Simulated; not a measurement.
TaF3:

```
Ta F
1.0
     3.90120    0.00000    0.00000
     0.00000    3.90120    0.00000
     0.00000    0.00000    3.90120
Ta F
1 3
Direct
  0.00000 0.00000 0.00000
  0.00000 0.00000 0.50000
  0.00000 0.50000 0.00000
  0.50000 0.00000 0.00000
```

Program: an electronic-structure code. Alike in all runs: no spin polarisation; cell as given; smearing fermi-dirac 0.05 eV. Hardware: 2 threads of Intel(R) Xeon(R) Processor @ 2.70GHz, with other jobs on the host.

Task: Order these runs on this cell by their wall time, lowest first.
A. task band structure; level PBEsol+U; potentials or basis built-in PAW; U Ta d U = 2 eV; k mesh 7 × 7 × 7; cutoff (eV) 420; points for each segment of the path 14; hubbard projectors ortho-atomic (the default); double counting fll (the default); mesh quality not flagged
B. task band structure; level PBE; potentials or basis PseudoDojo standard (PBE files); k mesh 7 × 7 × 7; cutoff (eV) 1143; points for each segment of the path 14; mesh quality not flagged
C. task single point; level PBE; potentials or basis built-in PAW; k mesh 4 × 4 × 4; cutoff (eV) 420; mesh quality coarse

Result: C (0.81 s), A (3.9 s), B (8.9 s).

Caveats: some runs use coarse meshes; U without spin polarisation on a metal has little footing (some runs).
